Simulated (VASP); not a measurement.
# CrB2 under changes of volume

One of the cells (7.974 Å³/atom); the others are scaled copies at fixed shape and fractional positions:

```
Cr B
1.0
     2.98967    0.00000    0.00000
    -1.49483    2.58913    0.00000
     0.00000    0.00000    3.09033
Cr B
1 2
Direct
  0.00000 0.00000 0.00000
  0.66667 0.33333 0.50000
  0.33333 0.66667 0.50000
```

```yaml
Program: VASP 6.6.1
Functional: PBEsol
Potentials_or_basis: VASP PAW PBE potentials, release 64 (Cr_pv, B)
Cutoff: 520 eV
k_mesh: 10 × 10 × 9
Occupations: fermi-dirac, width 0.05 eV
Spin: collinear spin, ferromagnetic start
Starting_moments: "[3.0, 0.0, 0.0] μB"
```

```tsv
volume (Å³/atom)	energy over the lowest point (meV/atom)	pressure (GPa)	moment (μB per cell)
7.348	2.12	5.0	0.84
7.505	0.00	-1.0	0.93
7.661	3.50	-6.3	1.05
7.974	?	?	?
8.130	41.33	-19.1	1.35
8.286	61.85	-22.2	1.47
```

Q: What does the run at 7.974 Å³/atom give?

A: Energy over the lowest point 24.53 meV/atom; pressure -15.3 GPa; moment 1.26 μB per cell.

Worked out: A Birch-Murnaghan fit of order 3 (a polynomial in V^(-2/3)) to the other rows has its minimum at 7.48 Å³/atom with B0 = V·E''(V) = 269 GPa and B' = 3.6 at fixed shape and positions, which overstates the stiffness. It gives 24.55 meV/atom at 7.974 Å³/atom, against the run's 24.53, and -dE/dV = -15.2 GPa, against -15.3. A straight line through the other rows of the moment, of slope 0.67 μB per Å³/atom, gives 1.25 μB, against the run's 1.26.

Energies are extrapolated to zero smearing.

Caveats: the PAW data sets were made with another functional, which shifts forces and pressure a little; a cell with one magnetic atom can't hold antiferromagnetic order, which such compounds often take.

Timing: 5 timed runs behind this (PBEsol equation of state; inputs of 3 atoms) took 23 to 24 s of wall time each (median 24 s), on one MPI rank of Intel Xeon 6975P-C (Granite Rapids). Launch command: `mpirun -np 1 vasp_std > vasp.out`. The hosts were shared with other jobs.
